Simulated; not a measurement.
A plane-wave DFT run (scalar-relativistic PAW potentials unless the input names others): input and command.

```yaml
crystal:
  lattice:
    - [8.48624822, -3.11950966, 0.0]
    - [8.48624822, 3.11950966, 0.0]
    - [0.0, 0.0, 6.24619064]
  atoms:
    - { symbol: Co, position: [0.4200583389, 0.4200583389, 0.0] }
    - { symbol: Co, position: [0.9200583389, 0.9200583389, 0.5] }
    - { symbol: Co, position: [0.5799416611, 0.5799416611, 0.0] }
    - { symbol: Co, position: [0.0799416611, 0.0799416611, 0.5] }
    - { symbol: Sn, position: [0.8364035853, 0.1635964147, 0.163446519] }
    - { symbol: Sn, position: [0.3364035853, 0.6635964147, 0.336553481] }
    - { symbol: Sn, position: [0.6635964147, 0.3364035853, 0.663446519] }
    - { symbol: Sn, position: [0.1635964147, 0.8364035853, 0.836553481] }
    - { symbol: Sn, position: [0.0170049315, 0.6521080484, 0.1814626918] }
    - { symbol: Sn, position: [0.5170049315, 0.1521080484, 0.3185373082] }
    - { symbol: Sn, position: [0.1521080484, 0.5170049315, 0.6814626918] }
    - { symbol: Sn, position: [0.6521080484, 0.0170049315, 0.8185373082] }
    - { symbol: Sn, position: [0.3478919516, 0.9829950685, 0.1814626918] }
    - { symbol: Sn, position: [0.8478919516, 0.4829950685, 0.3185373082] }
    - { symbol: Sn, position: [0.4829950685, 0.8478919516, 0.6814626918] }
    - { symbol: Sn, position: [0.9829950685, 0.3478919516, 0.8185373082] }
basis:
  ecutwfc: 420
kpoints:
  mp_grid: { grid: [0, 6, 6] }
hamiltonian:
  xc: pbe
scf:
  occupations: { method: gaussian, width: 0.1 }
  max_iter: 60
output:
  forces: true
  eigenvalues: true
  stress: true
```

```bash
dft run input.yaml --threads 4 --pin off --max-ram 10240MiB --backend cpu --events-out ev --progress --plain --runs-dir out
```

Task: What is wrong with this input?

Result: The program refuses it, because of a mesh with a zero (kpoints.mp_grid.grid: [6, 6, 6] → [0, 6, 6]). With the sound run's settings it is accepted.

Abridged log:
```
Error: invalid value for `kpoints.mp_grid.grid`: each dimension must be in 1..=255
```